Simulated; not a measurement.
Wanted: the native input for a run.

| Property | Result |
| --- | --- |
| Task | band structure |
| Functional | PBEsol |
| Potentials or basis | built-in PAW |
| Cutoff | 420 eV (not typed: the program's choice for these potentials) |
| k mesh | 8 × 7 × 4 |
| Occupations | fermi-dirac, width 0.05 eV |
| Spin | collinear spin, ferromagnetic start |
| Starting moments | [3.0, 3.0, 0.0, 0.0, 0.0, 0.0] μB |
| Hubbard terms | Cr d U = 3 eV |
| Path | [["G", "X", "S", "Y", "G", "Z", "U", "R", "T", "Z"], ["Y", "T"], ["U", "X"], ["S", "R"]] |
| Points for each segment of the path | 14 |
| Hubbard projectors | ortho-atomic (the default) |
| Double counting | fll (the default) |

CrClO:

```
CELL_PARAMETERS angstrom
3.19008 0.00000 0.00000
0.00000 3.86656 0.00000
0.00000 0.00000 7.95246
ATOMIC_POSITIONS crystal
Cr 0.50000 0.50000 0.89396
Cr 0.00000 0.00000 0.10604
Cl 0.50000 0.00000 0.31858
Cl 0.00000 0.50000 0.68142
O 0.00000 0.50000 0.05218
O 0.50000 0.00000 0.94782
```

The cell is a database's computed one.

One way to write it, as run:

input.yaml

```yaml
crystal:
  lattice:
    - [3.19007562, 0.0, 0.0]
    - [0.0, 3.86656054, 0.0]
    - [0.0, 0.0, 7.95246044]
  atoms:
    - { symbol: Cr, position: [0.5, 0.5, 0.89395968], spin: 3.0 }
    - { symbol: Cr, position: [0.0, 0.0, 0.10604032], spin: 3.0 }
    - { symbol: Cl, position: [0.5, 0.0, 0.31857806] }
    - { symbol: Cl, position: [0.0, 0.5, 0.68142194] }
    - { symbol: O, position: [0.0, 0.5, 0.0521821] }
    - { symbol: O, position: [0.5, 0.0, 0.9478179] }
hamiltonian:
  xc: pbesol
  pseudopotentials: { kind: paw }
  hubbard: { sites: [{ species: Cr, l: d, u_eff: 3.0 }] }
magnetization:
  spin_polarized: true
kpoints:
  mp_grid: { grid: [8, 7, 4] }
  band_path:
    path:
      - [[0.0, 0.0, 0.0], [0.5, 0.0, 0.0], [0.5, 0.5, 0.0], [0.0, 0.5, 0.0], [0.0, 0.0, 0.0], [0.0, 0.0, 0.5], [0.5, 0.0, 0.5], [0.5, 0.5, 0.5], [0.0, 0.5, 0.5], [0.0, 0.0, 0.5]]
      - [[0.0, 0.5, 0.0], [0.0, 0.5, 0.5]]
      - [[0.5, 0.0, 0.5], [0.5, 0.0, 0.0]]
      - [[0.5, 0.5, 0.0], [0.5, 0.5, 0.5]]
    npoints: 14
scf:
  occupations: { method: fermi_dirac, width: 0.05 }
  n_extra_bands: 15
output:
  forces: true
  stress: true
  eigenvalues: true
  fatbands: false
```

Potentials or basis: built-in PAW.

Run with:

```console
$ dft run input.yaml --threads 2 --pin off --max-ram 5632MiB --backend cpu --events-out ev --progress --plain --runs-dir out
```

Results of the run:

* Pressure: -0.3 GPa
* Largest force: 0.075 eV/Å
* Band gap on the k mesh: 1.46 eV, indirect (least direct gap 1.59 eV)
* Band gap along the path: 1.43 eV, indirect (least direct gap 1.59 eV)
* Net moment: 6.00 μB per cell
* Absolute moment: 6.49 μB per cell
* Site moments: Cr +2.48; Cl -0.03; O -0.05 μB

Caveat: the magnetic or orbital state may not be the lowest; the pressure holds a Pulay correction of +0.3 GPa for the finite cutoff; this functional lacks dispersion, which binds the layers, so the pressure and a relaxed spacing across them are unreliable; only a ferromagnetic start was run, and an antiferromagnetic order may lie lower in energy; the PAW data sets come from PBE, with cores solved anew for the run's functional, which leaves a small shift of forces and pressure.

It took 64 s on 2 threads of Intel(R) Xeon(R) Platinum 8259CL CPU @ 2.50GHz (Skylake/Cascade Lake), on a shared host, peak memory 1.1 GiB.
